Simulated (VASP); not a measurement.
EuMg2Bi2:

```
CELL_PARAMETERS angstrom
4.77160 0.00000 0.00000
-2.38580 4.13233 0.00000
0.00000 0.00000 7.83650
ATOMIC_POSITIONS crystal
Bi 0.33333 0.66667 0.75008
Bi 0.66667 0.33333 0.24992
Eu 0.00000 0.00000 0.00000
Mg 0.33333 0.66667 0.37240
Mg 0.66667 0.33333 0.62760
```

```yaml
Program: VASP 6.6.1
Task: relaxation of cell and atoms
Functional: PBE
Potentials_or_basis: VASP PAW PBE potentials, release 64 (Bi_d, Eu, Mg_pv)
Cutoff: 600 eV
k_mesh: 5 × 5 × 3
Occupations: fermi-dirac, width 0.05 eV
Spin: collinear spin, ferromagnetic start
Starting_moments: "[0.0, 0.0, 7.0, 0.0, 0.0] μB"
```

At the start: pressure 1.0 GPa; volume 30.90 Å³/atom.

**Question.** How do energy, volume and symmetry change on relaxing?

**Answer.** Over 12 steps the energy falls by 3.9 meV/atom and the volume is 31.57 Å³/atom (+2.2 %); space group P-3m1 (No. 164, to 0.05 Å); moment 6.98 μB per cell.

The path:
| step | energy change (eV) | largest force (eV/Å) | pressure (GPa) | volume (Å³) |
| --- | --- | --- | --- | --- |
| 1 | 0.0000 | 0.1818 | 0.95 | 154.52 |
| 2 | -0.0154 | 0.0962 | -0.05 | 158.67 |
| 3 | -0.0154 | 0.0915 | -0.10 | 158.92 |
| 4 | -0.0170 | 0.0766 | -0.08 | 158.70 |
| 5 | -0.0192 | 0.0336 | 0.00 | 158.02 |
| 6 | -0.0192 | 0.0340 | -0.01 | 157.95 |
| 7 | -0.0191 | 0.0361 | 0.03 | 157.82 |
| 8 | -0.0192 | 0.0353 | 0.01 | 157.90 |
| 9 | -0.0192 | 0.0354 | 0.02 | 157.92 |
| 10 | -0.0196 | 0.0139 | -0.01 | 157.94 |
| 11 | -0.0196 | 0.0130 | -0.01 | 157.94 |
| 12 | -0.0196 | 0.0073 | -0.02 | 157.86 |

Final structure:
```
Bi Eu Mg
1.0
     4.83402    0.00000    0.00000
    -2.41701    4.18639    0.00000
     0.00000    0.00000    7.80039
Bi Eu Mg
2 1 2
Direct
  0.33333 0.66667 0.75459
  0.66667 0.33333 0.24541
  0.00000 0.00000 0.00000
  0.33333 0.66667 0.37103
  0.66667 0.33333 0.62897
```

Caveat: without U or exact exchange the f levels are misplaced, which can shift volumes.

The PBE cell relaxation behind this (5 atoms in its input) took 21 min of wall time on one MPI rank of Intel Xeon 6975P-C (Granite Rapids). Launch command: `mpirun -np 1 vasp_std > vasp.out`. The host was shared with other jobs, which can slow a run.
